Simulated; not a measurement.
# BaWO4: further runs on the relaxed cell

The task here is to estimate one member of a computed series from the others.

Program: an electronic-structure code. Level of theory: DFT PBE, scalar-relativistic, plane waves, PAW. These are calculated values, not measurements.

### The starting structure

Symmetry: I4_1/a, No. 88, tetragonal system. Conventional cell: a = 5.689 Å, b = 5.689 Å, c = 12.866 Å, α = 90.00°, β = 90.00°, γ = 90.00°. Ba (site symmetry -4) has 8 O at 2.78 to 2.82 Å as nearest neighbours. W (site symmetry -4) has 4 O at 1.80 Å as nearest neighbours. O (site symmetry 1) is surrounded by 1 W at 1.80 Å.

Coordinates:

```cif
data_structure
_symmetry_space_group_name_H-M 'P 1'
_symmetry_Int_Tables_number 1
_cell_length_a 7.5872
_cell_length_b 7.5872
_cell_length_c 7.5872
_cell_angle_alpha 135.962
_cell_angle_beta 135.962
_cell_angle_gamma 64.039
_cell_volume 208.21
loop_
_atom_site_label
_atom_site_type_symbol
_atom_site_fract_x
_atom_site_fract_y
_atom_site_fract_z
_atom_site_occupancy
Ba1 Ba 0.25000 0.75000 0.50000 1
Ba2 Ba 0.50000 0.50000 0.00000 1
W1 W 0.75000 0.25000 0.50000 1
W2 W 0.00000 0.00000 0.00000 1
O1 O 0.15449 0.04396 0.35403 1
O2 O 0.68993 0.80046 0.64597 1
O3 O 0.06007 0.44954 0.85403 1
O4 O 0.55046 0.40449 0.61053 1
O5 O 0.19954 0.84551 0.88947 1
O6 O 0.95604 0.31007 0.11053 1
O7 O 0.79396 0.93993 0.38947 1
O8 O 0.59551 0.20604 0.14597 1
```

It goes back to an entry of the Materials Project.

It is the result of an earlier relaxation at this level (volume 17.35 Å³/atom; gap on the mesh: 4.72 eV).

Set-up of the first run:

input.yaml reads:

```yaml
crystal:
  lattice:
    - [-2.8157942704, 2.8157942704, 6.3679779635]
    - [2.8157942704, -2.8157942704, 6.3679779635]
    - [2.8157942704, 2.8157942704, -6.3679779635]
  atoms:
    - { symbol: Ba, position: [0.25, 0.75, 0.5] }
    - { symbol: Ba, position: [0.5, 0.5, 0.0] }
    - { symbol: W, position: [0.75, 0.25, 0.5] }
    - { symbol: W, position: [0.0, 0.0, 0.0] }
    - { symbol: O, position: [0.1544855465, 0.0439566568, 0.3540286408] }
    - { symbol: O, position: [0.689928016, 0.8004569057, 0.6459713592] }
    - { symbol: O, position: [0.060071984, 0.4495430943, 0.8540286408] }
    - { symbol: O, position: [0.5504569057, 0.4044855465, 0.6105288897] }
    - { symbol: O, position: [0.1995430943, 0.8455144535, 0.8894711103] }
    - { symbol: O, position: [0.9560433432, 0.310071984, 0.1105288897] }
    - { symbol: O, position: [0.7939566568, 0.939928016, 0.3894711103] }
    - { symbol: O, position: [0.5955144535, 0.2060433432, 0.1459713592] }
basis:
  ecutwfc: 420
kpoints:
  mp_grid: { grid: [6, 6, 6] }
hamiltonian:
  xc: pbe
scf:
  occupations: { method: gaussian, width: 0.02 }
output:
  forces: true
  stress: true
  eigenvalues: true
relax:
  adjacent_minimum: "off"
  f_tol: 0.01
  max_steps: 30
  cell: { stress_tol: 0.1, fix: [volume] }
```

The run is started by

```bash
$ dft run input.yaml --threads 4 --pin off --max-ram 10240MiB --backend cpu --events-out ev --progress --plain --runs-dir out
```

Steps of the session up to this table: Volume × 0.97; The cell scaled to 1.03 of its volume; Volume × 0.94; The cell scaled to 1.06 of its volume; Point at V/V0 = 0.91; Volume × 1.10; Point at V/V0 = 0.88.

One of the session's tables, all rows but one given; the rest of the session is left out.

It belongs to the step «Energy against volume». 

```
volume (Å³/atom)  energy above the lowest point (meV/atom)  pressure (GPa)  gap on the mesh (eV)
          15.268                                      55.0            9.47                  4.68
          15.789                                      29.1            6.52                  4.70
          16.309                                         ?               ?                     ?
          16.830                                       2.9            1.83                  4.72
          17.350                                       0.0            0.01                  4.72
          17.871                                       2.5           -1.50                  4.72
          18.391                                       9.4           -2.76                  4.72
          19.085                                      24.3           -4.08                  4.71
```

Estimate the missing values for volume (Å³/atom) = 16.309.

Worked estimate for «energy above the lowest point (meV/atom)». A straight line through the neighbours (15.789, 29.1) and (16.830, 2.9) gives 29.1 + (2.9 − 29.1) × (16.309 − 15.789) / (16.830 − 15.789) = 16.0; a parabola fitted to 4 rows on both sides gives 12.2.

As computed: energy above the lowest point (meV/atom): 12.2; pressure (GPa): 3.99; gap on the mesh (eV): 4.71. In «energy above the lowest point (meV/atom)» the line misses by +3.8 and the parabola by 0.0.

Wall time of the runs with 12 atoms in the input, where recorded: PBE fixed-volume relaxation (7 runs), 34 to 51 s each on 4 threads of Arm Neoverse V1; PBE cell relaxation, 1.7 min on 4 threads of Intel Xeon Platinum 8259CL (Skylake/Cascade Lake). This isn't a like-for-like benchmark. The hosts were shared with other jobs. The program was a development build.
